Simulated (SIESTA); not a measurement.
**NbRh in SIESTA: convergence with k mesh**

The system is NbRh.

```
Rh Nb
1.0
     2.84200    0.00000    0.00000
     0.00000    2.84200    0.00000
     0.00000    0.00000    3.80900
Rh Nb
1 1
Direct
  0.49796 0.49400 0.50008
  0.99886 0.01433 0.98273
```

The cell isn't the ideal one: atoms moved at random, drawn with an rms of 0.05 Å.

| Quantity | Value |
| --- | --- |
| Program | SIESTA 5.4.2 |
| Task | single point |
| Functional | PBEsol |
| Potentials or basis | PseudoDojo 0.4 standard (PBEsol files) |
| Basis | DZP (energy shift 0.003 Ry; two zetas on semicore shells) |
| Grid cutoff | 800 Ry |
| Energy shift | 0.003 Ry |
| k mesh | 2 × 2 × 2 |
| Occupations | fermi-dirac, width 0.05 eV |
| Spin | no spin polarisation |

These are the settings of the first run; the series varies k mesh, with any setting tied to it.

Hardware: 1 thread of Intel(R) Xeon(R) 6975P-C (Granite Rapids) (shared host).

| k mesh | energy less the tightest run, at zero smearing (meV/atom) | pressure (GPa) | largest force (eV/Å) | SCF cycles | CPU time (s) | peak memory (GiB) |
| --- | --- | --- | --- | --- | --- | --- |
| 2 × 2 × 2 | -104.58 | -3.68 | 0.724 | 14 | 79 | 0.4 |
| 4 × 4 × 3 | -16.92 | 2.78 | 0.805 | 11 | 69 | 0.4 |
| 5 × 5 × 4 | -2.05 | 3.85 | 0.864 | 11 | 71 | 0.41 |
| 6 × 6 × 5 | 13.15 | 3.27 | 0.805 | 11 | 72 | 0.41 |
| 8 × 8 × 6 | -1.62 | 2.80 | 0.778 | 11 | 77 | 0.4 |
| 9 × 9 × 7 | -3.31 | 2.67 | 0.777 | 10 | 75 | 0.4 |
| 11 × 11 × 9 | 0.00 | 2.93 | 0.823 | 11 | 95 | 0.41 |

Not settled before the last step: the energy (to 1 meV/atom), the pressure (to 0.1 GPa), the largest force (to 0.005 eV/Å). Meshes of other sizes hit other points, so gaps and Fermi surfaces needn't settle smoothly. The tightest run that finished is the yardstick and may itself not be fully converged.

Caveat, for the tightest run too: the basis of atomic orbitals isn't converged, which shifts pressures, moduli and gaps.
